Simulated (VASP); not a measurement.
# Compounds in the zincblende structure: elastic tensor from stress against strain

r2SCAN, elastic tensor from stress against strain, VASP 6.6.1. Geometry: relaxed with this functional; Strain step: 0.005. Cutoff, mesh and other numerical settings are chosen for each system.

| System |
|---|
| GaN |
| GaP |
| BAs |
| GaAs |
| InAs |
| CdTe |

Order these by bulk modulus, the largest first.

## Answer

| System | Bulk modulus (GPa) | Shear modulus (GPa) |
|---|---|---|
| GaN | 195.7 | 112.7 |
| BAs | 142.2 | 136.9 |
| GaP | 88.2 | 58.6 |
| GaAs | 72.7 | 48.1 |
| InAs | 57.1 | 29.0 |
| CdTe | 40.3 | 14.2 |

Limits: the cell was relaxed beforehand at a higher cutoff and on a dense mesh; whether these settings would do for relaxing it wasn't tried.

## Input for CdTe

INCAR:
```
PREC = Accurate
ENCUT = 500
EDIFF = 1E-8
ISMEAR = 0
SIGMA = 0.02
LREAL = F
LASPH = T
ALGO = Normal
NELM = 120
LWAVE = F
LCHARG = F
METAGGA = R2SCAN
LMIXTAU = T
ISIF = 2
KPAR = 4
IBRION = 2
NSW = 30
EDIFFG = -0.002
```

KPOINTS:
```
Automatic mesh
0
Gamma
  10 10 10
  0 0 0
```

POSCAR.step1:
```
CdTe
 1.0000000000000000
     0.0000000000000000    3.2815234974058698    3.2815234974058698
     3.2651158799188402    0.0000000000000000    3.2815234974058698
     3.2651158799188402    3.2815234974058698    0.0000000000000000
 Te  Cd
   1   1
Direct
  0.7499999999999999  0.7500000000000001  0.7500000000000001
  0.0000000000000000  0.0000000000000000  0.0000000000000000
```

POSCAR.step2:
```
CdTe
 1.0000000000000000
     0.0000000000000000    3.2815234974058698    3.2815234974058698
     3.2979311148928989    0.0000000000000000    3.2815234974058698
     3.2979311148928989    3.2815234974058698    0.0000000000000000
 Te  Cd
   1   1
Direct
  0.7500000000000000  0.7500000000000000  0.7500000000000000
  0.0000000000000000  0.0000000000000000 -0.0000000000000000
```

POSCAR.step3:
```
CdTe
 1.0000000000000000
     0.0000000000000000    3.2733196886623550    3.2733196886623550
     3.2815234974058698   -0.0082038087435147    3.2815234974058698
     3.2815234974058698    3.2815234974058698   -0.0082038087435147
 Te  Cd
   1   1
Direct
  0.7500000000000000  0.7500000000000000  0.7500000000000000
  0.0000000000000000  0.0000000000000000  0.0000000000000000
```

POSCAR.step4:
```
CdTe
 1.0000000000000000
     0.0000000000000000    3.2897273061493846    3.2897273061493846
     3.2815234974058698    0.0082038087435147    3.2815234974058698
     3.2815234974058698    3.2815234974058698    0.0082038087435147
 Te  Cd
   1   1
Direct
  0.7500000000000001  0.7500000000000001  0.7499999999999999
  0.0000000000000000  0.0000000000000000 -0.0000000000000000
```

Commands (each step's output is kept before the next begins):
```
cat potpaw_PBE.64/Te/POTCAR potpaw_PBE.64/Cd/POTCAR > POTCAR
cp POSCAR.step1 POSCAR
mpirun -np 4 vasp_std > vasp.out
rm WAVECAR CHG
cp POSCAR.step2 POSCAR
mpirun -np 4 vasp_std > vasp.out
rm WAVECAR CHG
cp POSCAR.step3 POSCAR
mpirun -np 4 vasp_std > vasp.out
rm WAVECAR CHG
cp POSCAR.step4 POSCAR
mpirun -np 4 vasp_std > vasp.out
```

Time and hardware: 6 timed runs behind this (inputs of 2 atoms) took 7.2 to 20 min of wall time each (median 13 min), on 4 MPI ranks of various Intel Xeon processors. The hosts were shared with other jobs, which can slow a run.
